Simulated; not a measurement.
**Point defect: Mn on a Ca site in CaF₂**

Method: DFT PBE, scalar-relativistic, plane waves, PAW. Settings: 420 eV cutoff, 2×2×2 k-mesh, shifted by half a step, Gaussian smearing of 0.01 eV, collinear spin.

Host crystal, relaxed:

```cif
data_structure
_symmetry_space_group_name_H-M 'P 1'
_symmetry_Int_Tables_number 1
_cell_length_a 3.8974
_cell_length_b 3.8974
_cell_length_c 3.8974
_cell_angle_alpha 60.000
_cell_angle_beta 60.000
_cell_angle_gamma 60.000
_cell_volume 41.86
loop_
_atom_site_label
_atom_site_type_symbol
_atom_site_fract_x
_atom_site_fract_y
_atom_site_fract_z
_atom_site_occupancy
Ca1 Ca 0.00000 0.00000 0.00000 1
F1 F 0.75000 0.75000 0.75000 1
F2 F 0.25000 0.25000 0.25000 1
```

Supercell of 48 atoms, rows in host cell vectors: 1 -3 1; 1 1 1; -3 1 1. Atoms relax at the host's cell, keeping the symmetry that the supercell leaves at the site. The cell is small, so energies carry finite-size errors of tenths of an eV. The host's Kohn–Sham gap is 7.14 eV. Atoms are taken from and returned to the elements' standard states. Charged cells are corrected for image charges with the computed static dielectric tensor (mean 8.7) and aligned with the host's potential at far atoms (alignment terms reach 0.17 eV; the program doubts the alignment in some charges, where it is up to 0.17 eV). No band-filling term is added, and the Fermi level counts from the host's valence band top.

Defect: Mn on a Ca site set at (0.000, 0.000, 0.000) of the host cell. Before relaxation its nearest neighbours are 8 F at 2.39 Å.

```tsv
charge	E_f at the valence band top (eV)	over the neutral state (eV)	moment (μB)	largest move (Å)	atoms near the site
+1	3.70	-1.41	4.00	0.20	8 F at 2.18 Å
0	5.11	0.00	5.00	0.06	8 F at 2.33 Å
-1	12.06	6.95	5.31	0.10	8 F at 2.49 Å
```

Among the charges computed the stable one is +1 at the valence band top, changing to 0 at 1.41 eV, changing to -1 at 6.95 eV. In charge +1, -1 the cell has partly filled bands: a level of the defect may be part filled, the carrier may sit in the host's bands, or levels may cross between the k points, so transitions that involve it are doubtful. Fractional moments come from partly filled bands of the small cell.

Time and hardware: 7 of the runs behind this took 3.8 s to 2.6 min of wall time each (median 86 s), on 1 to 10 threads of Arm Neoverse V2 or Intel Xeon Platinum 8259CL (Skylake/Cascade Lake), where recorded. Among them: PBE single point, 4.8 s on 4 threads; PBE relaxation (3 runs), 86 s to 2.6 min each on 4 threads. Launch command of the longest: `dft run input.yaml --threads 4 --pin off --max-ram 6144MiB --backend cpu --events-out ev --progress --plain --runs-dir out`. This isn't a like-for-like benchmark. Some machines were shared, and the program was a development build.
